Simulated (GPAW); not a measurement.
A run of GPAW 26.7.0 is set up as follows.

The input run.py:

```python
from ase import Atoms
from ase.dft.bandgap import bandgap
from ase.io import write
from ase.units import Bohr, GPa
from gpaw import GPAW, PW, setup_paths
from gpaw.elf import elf_from_dft_calculation

setup_paths.insert(0, '.')

atoms = Atoms(['Hg', 'S'],
              cell=[[0.0, 2.92585, 2.92585],
                    [2.92585, 0.0, 2.92585],
                    [2.92585, 2.92585, 0.0]],
              scaled_positions=[[0.0, 0.0, 0.0],
                                [0.75, 0.75, 0.75]],
              pbc=True)

calc = GPAW(mode=PW(510),
            xc='PBEsol',
            kpts={'size': (5, 5, 5), 'gamma': True},
            occupations={'name': 'fermi-dirac', 'width': 0.01},
            nbands=18,
            convergence={'density': 1e-05, 'energy': 1e-05},
            maxiter=150,
            txt='gpaw.txt')
atoms.calc = calc
energy = atoms.get_potential_energy()
forces = atoms.get_forces()
stress = atoms.get_stress()
calc.write('gs.gpw')
write('result.traj', atoms)
print(f'Energy: {energy:.6f} eV')
print('Forces (eV/A):')
print(forces.round(4))
print('Stress (GPa):', (stress / GPa).round(3))
print('Fermi level:', round(calc.get_fermi_level(), 4), 'eV')
print(f'Gap: {bandgap(calc)[0]:.4f} eV, direct: {bandgap(calc, direct=True)[0]:.4f} eV')

# fields on the real-space grid
write('density.cube', atoms, data=calc.get_pseudo_density() * Bohr**3)
write('potential.cube', atoms, data=calc.get_electrostatic_potential())
write('elf.cube', atoms, data=elf_from_dft_calculation(calc).data)
```

Potentials or basis: PAW data sets generated in the run's folder for this functional, pw.

Run with:

```console
$ gpaw-setup -f PBEsol Hg S
$ OMP_NUM_THREADS=1 python run.py
```

Estimate the pressure.

1.4 GPa.

Estimate the band gap on the k mesh.

none (metal or under the smearing width).

Caveat: the k mesh is coarse (spacing up to 0.37 Å⁻¹), so the values aren't converged; the cutoff is short for stress and forces, so pressures can be off by a GPa or more. Spin-orbit coupling is left out, which matters for the levels of Hg.

Timing: a run of the GPAW calculation behind this (2 atoms in its input) took 9.1 s on one thread of AMD EPYC 9R45 (Zen 5). The host was shared with other jobs, which can slow a run.
